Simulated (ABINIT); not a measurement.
Crystal: LuSb.

```
CELL_PARAMETERS angstrom
0.00000 3.03933 3.03933
3.03933 0.00000 3.03933
3.03933 3.03933 0.00000
ATOMIC_POSITIONS crystal
Lu 0.00000 0.00000 0.00000
Sb 0.50000 0.50000 0.50000
```

The cell is a database's computed one.

Base run:

```yaml
Program: ABINIT 10.8.3 (patched build)
Functional: revPBE
Potentials_or_basis: JTH PAW PBE v2.0
Cutoff: 626 eV
k_mesh: 8 × 8 × 8
Occupations: fermi-dirac, width 0.05 eV
Spin: no spin polarisation
```

Its results: band gap on the k mesh none (metal or under the smearing width); pressure 1.6 GPa.

Q: The run is repeated on the same cell with these changes: functional from revPBE to BP86. What comes out?

A: Band gap on the k mesh none (metal or under the smearing width); pressure 0.3 GPa.

Caveats: the PAW data sets were made with another functional, which shifts forces and pressure a little; spin-orbit coupling is left out, which moves the levels of the heavy elements.

Wall time of the runs with 2 atoms in the input: BP86 band structure, 4.4 min; revPBE band structure, 6.5 min. They ran on one thread of Arm Neoverse V1. Launch command: `abinit run.abi > log 2>&1`. The times give a sense of scale, and aren't a controlled comparison. The hosts were shared with other jobs.
